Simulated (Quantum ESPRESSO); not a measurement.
# AlCu3 (Fm-3m) in Quantum ESPRESSO: convergence with density cutoff

Aim: find how far density cutoff must go before the results for AlCu3 settle, at PBE. This setting moves, with any that are tied to it; all else stays.

Everything below comes from runs of Quantum ESPRESSO 7.5. Logs are shortened: lines on timing, memory, paths and dates and some standing lists are left out, and cuts for length are marked.

## Step 1: Starting point

Symmetry: Fm-3m, No. 225, cubic system. Conventional cell: a = 5.776 Å, b = 5.776 Å, c = 5.776 Å, α = 90.00°, β = 90.00°, γ = 90.00°. Around Cu (site symmetry -43m) lie 4 Al at 2.50 Å and 4 Cu at 2.50 Å. Cu (site symmetry m-3m) is surrounded by 8 Cu at 2.50 Å. Al (site symmetry m-3m) is surrounded by 8 Cu at 2.50 Å.

The cell comes from a database or a generator and needn't be the stable form of this composition.

## Step 2: With density cutoff 220 Ry

Input file pw.in:

```
&CONTROL
  calculation = 'scf'
  prefix = 'pwscf'
  outdir = './tmp'
  pseudo_dir = './pseudo'
  tprnfor = .true.
  tstress = .true.
  disk_io = 'nowf'
/
&SYSTEM
  ibrav = 0
  nat = 4
  ntyp = 2
  ecutwfc = 55
  ecutrho = 220
  nbnd = 26
  occupations = 'smearing'
  smearing = 'gaussian'
  degauss = 0.00367493
/
&ELECTRONS
  conv_thr = 8d-10
  electron_maxstep = 120
  mixing_beta = 0.5
/
ATOMIC_SPECIES
Cu    63.5460 Cu.paw.z_11.ld1.psl.v1.0.0-low.upf
Al    26.9815 Al.pbe-n-kjpaw_psl.1.0.0.UPF
CELL_PARAMETERS angstrom
   0.0000000000    2.8880109880    2.8880109880
   2.8880109880    0.0000000000    2.8880109880
   2.8880109880    2.8880109880    0.0000000000
ATOMIC_POSITIONS crystal
Cu     0.7500000000    0.7500000000    0.7500000000
Cu     0.2500000000    0.2500000000    0.2500000000
Cu     0.5000000000    0.5000000000    0.5000000000
Al     0.0000000000    0.0000000000    0.0000000000
K_POINTS automatic
8 8 8 0 0 0
```

Potentials or basis: SSSP 1.3 efficiency PBE.

Run with:

```
OMP_NUM_THREADS=1 pw.x -in pw.in > pw.out
```

pw.out:

```text
This program is part of the open-source Quantum ESPRESSO suite
     for quantum simulation of materials; please cite
         "P. Giannozzi et al., J. Phys.:Condens. Matter 21 395502 (2009);
         "P. Giannozzi et al., J. Phys.:Condens. Matter 29 465901 (2017);
         "P. Giannozzi et al., J. Chem. Phys. 152 154105 (2020);
     in publications or presentations arising from this work. More details at

     file Cu.paw.z_11.ld1.psl.v1.0.0-low.upf: wavefunction(s)  4S 3D renormalized
     file Al.pbe-n-kjpaw_psl.1.0.0.UPF: wavefunction(s)  3S 3P renormalized
     Message from routine setup:
     using ibrav=0 with symmetry is DISCOURAGED, use correct ibrav instead

     G-vector sticks info
     --------------------
     sticks:   dense  smooth     PW     G-vecs:    dense   smooth      PW
     Sum         913     913    271                17933    17933    2975

     Using Slab Decomposition

     bravais-lattice index     =            0
     lattice parameter (alat)  =       7.7181  a.u.
     unit-cell volume          =     325.1046 (a.u.)^3
     number of atoms/cell      =            4
     number of atomic types    =            2
     number of electrons       =        36.00
     number of Kohn-Sham states=           26
     kinetic-energy cutoff     =      55.0000  Ry
     charge density cutoff     =     220.0000  Ry
     scf convergence threshold =      8.0E-10
     mixing beta               =       0.5000
     number of iterations used =            8  plain     mixing
     Exchange-correlation= SLA  PW   PBX  PBC
                           (   1   4   3   4   0   0   0)

     celldm(1)=   7.718141  celldm(2)=   0.000000  celldm(3)=   0.000000
     celldm(4)=   0.000000  celldm(5)=   0.000000  celldm(6)=   0.000000

     crystal axes: (cart. coord. in units of alat)
               a(1) = (   0.000000   0.707107   0.707107 )
               a(2) = (   0.707107   0.000000   0.707107 )
               a(3) = (   0.707107   0.707107   0.000000 )

     reciprocal axes: (cart. coord. in units 2 pi/alat)
               b(1) = ( -0.707107  0.707107  0.707107 )
               b(2) = (  0.707107 -0.707107  0.707107 )
               b(3) = (  0.707107  0.707107 -0.707107 )

     PseudoPot. # 1 for Cu read from file:
[... 162 lines left out ...]
    19.2318  19.2318
[... 129 lines left out ...]
     5.6321   6.2946   6.6399   7.5277   8.2883   8.3654   8.5332   8.6832
     8.9909   9.0253   9.0633   9.1911   9.6404   9.7606  10.0295  10.0679
    10.1583  10.4691  11.6017  14.7202  17.6401  20.8209  21.2149  21.2695
    22.0981  25.2066

          k =-0.7071 0.0000 0.0000 (  2232 PWs)   bands (ev):

     5.5732   5.8453   7.2163   7.3953   8.3789   8.3789   8.4545   8.8714
     8.8714   9.3238   9.4374   9.7374   9.7865  10.0638  10.0638  10.0982
    10.2173  10.2173  10.3026  14.3811  14.7359  23.2950  23.2950  23.7514
    24.3258  24.3258
[... 38 lines left out ...]
     5.0745   6.5372   6.8644   7.6528   8.1367   8.3716   8.5506   8.5649
     8.8480   8.9216   9.0891   9.1316   9.7455   9.8220   9.9010  10.0833
    10.4194  10.6937  11.7453  16.2527  18.2102  18.2767  20.2268  21.6329
    22.3379  24.0698

          k =-0.7071 0.1768-0.0000 (  2236 PWs)   bands (ev):

     5.6706   6.0705   7.1980   7.2019   8.3462   8.4257   8.5970   8.6450
     8.8603   9.1156   9.3123   9.3616   9.7652   9.9914  10.0538  10.0914
    10.1421  10.3484  10.4100  15.4859  15.7404  21.0479  21.0602  23.4413
    24.5355  25.5120

          k =-0.7071 0.3536 0.0000 (  2244 PWs)   bands (ev):

     5.7838   6.6451   6.6451   7.1662   8.4364   8.4826   8.5177   8.5177
     8.7726   8.7726   9.1935   9.3404   9.8598   9.8598  10.0226  10.0394
    10.2039  10.4163  10.4163  17.9854  17.9854  18.0454  18.1205  23.6155
    25.1345  25.1345

     the Fermi energy is    12.3269 ev

!    total energy              =    -678.84085981 Ry
     total all-electron energy =    -10415.622940 Ry
     estimated scf accuracy    <          3.4E-10 Ry
     smearing contrib. (-TS)   =      -0.00002170 Ry
     internal energy E=F+TS    =    -678.84083811 Ry

     The total energy is F=E-TS. E is the sum of the following terms:
     one-electron contribution =    -113.45957579 Ry
     hartree contribution      =     107.71012569 Ry
     xc contribution           =    -136.58161905 Ry
     ewald contribution        =    -232.26530816 Ry
     one-center paw contrib.   =    -304.24446078 Ry

     convergence has been achieved in  10 iterations

     Forces acting on atoms (cartesian axes, Ry/au):

     atom    1 type  1   force =     0.00000000    0.00000000    0.00000000
     atom    2 type  1   force =     0.00000000    0.00000000    0.00000000
     atom    3 type  1   force =     0.00000000   -0.00000000   -0.00000000
     atom    4 type  2   force =     0.00000000    0.00000000   -0.00000000

     Total force =     0.000000     Total SCF correction =     0.000000

     Computing stress (Cartesian axis) and pressure

          total   stress  (Ry/bohr**3)                   (kbar)     P=       55.18
   0.00037508   0.00000000  -0.00000000           55.18        0.00       -0.00
   0.00000000   0.00037508   0.00000000            0.00       55.18        0.00
   0.00000000   0.00000000   0.00037508            0.00        0.00       55.18

=------------------------------------------------------------------------------=
   JOB DONE.
=------------------------------------------------------------------------------=
```

Wall time 54 s (1 thread of Arm Neoverse V1, shared host); peak memory 0.12 GiB.

Results:

| Property | Result |
| --- | --- |
| Free energy | -9236.1004 eV |
| Pressure | 5.5 GPa |
| Band gap on the k mesh | none (metal or under the smearing width) |

## Step 3: With density cutoff 275 Ry

Changes to pw.in since step 2:

```diff
@@ -14,3 +14,3 @@
   ecutwfc = 55
-  ecutrho = 220
+  ecutrho = 275
   nbnd = 26
```

Potentials or basis: SSSP 1.3 efficiency PBE.

Run with:

```
OMP_NUM_THREADS=1 pw.x -in pw.in > pw.out
```

Wall time 56 s (1 thread of Arm Neoverse V1, shared host); peak memory 0.15 GiB.

Results:

- Free energy: -9236.1006 eV
- Pressure: 5.5 GPa
- Band gap on the k mesh: none (metal or under the smearing width)

## Step 4: With density cutoff 330 Ry

Changes to pw.in since step 3:

```diff
@@ -14,3 +14,3 @@
   ecutwfc = 55
-  ecutrho = 275
+  ecutrho = 330
   nbnd = 26
```

Run with:

```
OMP_NUM_THREADS=1 pw.x -in pw.in > pw.out
```

Run time: 58 s. Hardware: 1 thread of Arm Neoverse V1, shared host; peak memory 0.18 GiB.

What came out:

- Free energy: -9236.1003 eV
- Pressure: 5.5 GPa
- Band gap on the k mesh: none (metal or under the smearing width)

## Step 5: With density cutoff 385 Ry

Changes to pw.in since step 4:

```diff
@@ -14,3 +14,3 @@
   ecutwfc = 55
-  ecutrho = 330
+  ecutrho = 385
   nbnd = 26
```

Run with:

```
OMP_NUM_THREADS=1 pw.x -in pw.in > pw.out
```

Wall time 76 s (1 thread of Arm Neoverse V1, shared host); peak memory 0.2 GiB.

What came out:

| Quantity | Value |
| --- | --- |
| Free energy | -9236.1006 eV |
| Pressure | 5.5 GPa |
| Band gap on the k mesh | none (metal or under the smearing width) |

## Step 6: With density cutoff 440 Ry

Changes to pw.in since step 5:

```diff
@@ -14,3 +14,3 @@
   ecutwfc = 55
-  ecutrho = 385
+  ecutrho = 440
   nbnd = 26
```

Potentials or basis: SSSP 1.3 efficiency PBE.

Run with:

```
OMP_NUM_THREADS=1 pw.x -in pw.in > pw.out
```

Wall time 73 s (1 thread of Arm Neoverse V1, shared host); peak memory 0.24 GiB.

It converged, with:

* Free energy: -9236.1004 eV
* Pressure: 5.5 GPa
* Band gap on the k mesh: none (metal or under the smearing width)

## Step 7: With density cutoff 550 Ry

Changes to pw.in since step 6:

```diff
@@ -14,3 +14,3 @@
   ecutwfc = 55
-  ecutrho = 440
+  ecutrho = 550
   nbnd = 26
```

Run with:

```
OMP_NUM_THREADS=1 pw.x -in pw.in > pw.out
```

Wall time 74 s (1 thread of Arm Neoverse V1, shared host); peak memory 0.31 GiB.

It converged, with:

```yaml
Free_energy: -9236.1003 eV
Pressure: 5.5 GPa
Band_gap_on_the_k_mesh: none (metal or under the smearing width)
```

## Step 8: With density cutoff 660 Ry

Changes to pw.in since step 7:

```diff
@@ -14,3 +14,3 @@
   ecutwfc = 55
-  ecutrho = 550
+  ecutrho = 660
   nbnd = 26
```

Run with:

```
OMP_NUM_THREADS=1 pw.x -in pw.in > pw.out
```

Wall time 71 s (1 thread of Arm Neoverse V1, shared host); peak memory 0.39 GiB.

Results (log left out):

```
Free energy            : -9236.1003 eV
Pressure               : 5.5 GPa
Band gap on the k mesh : none (metal or under the smearing width)
```

## Step 9: With density cutoff 880 Ry

Changes to pw.in since step 8:

```diff
@@ -14,3 +14,3 @@
   ecutwfc = 55
-  ecutrho = 660
+  ecutrho = 880
   nbnd = 26
```

Potentials or basis: SSSP 1.3 efficiency PBE.

Run with:

```
OMP_NUM_THREADS=1 pw.x -in pw.in > pw.out
```

Wall time 79 s (1 thread of Arm Neoverse V1, shared host); peak memory 0.57 GiB.

It converged, with:

| Quantity | Value |
| --- | --- |
| Free energy | -9236.1003 eV |
| Pressure | 5.5 GPa |
| Band gap on the k mesh | none (metal or under the smearing width) |

## Step 10: Summary

```tsv
density cutoff	energy less the tightest run, at zero smearing (meV/atom)	SCF cycles	CPU time (s)	peak memory (GiB)
220 Ry	-0.04	10	54	0.12
275 Ry	-0.09	10	56	0.15
330 Ry	-0.02	10	58	0.18
385 Ry	-0.08	10	76	0.2
440 Ry	-0.02	10	73	0.24
550 Ry	-0.01	10	74	0.31
660 Ry	-0.01	10	71	0.39
880 Ry	0.00	10	79	0.57
```

Against the tightest run, the energy stays within 1 meV/atom from 220 Ry on. The tightest run that finished is the yardstick and may itself not be fully converged.
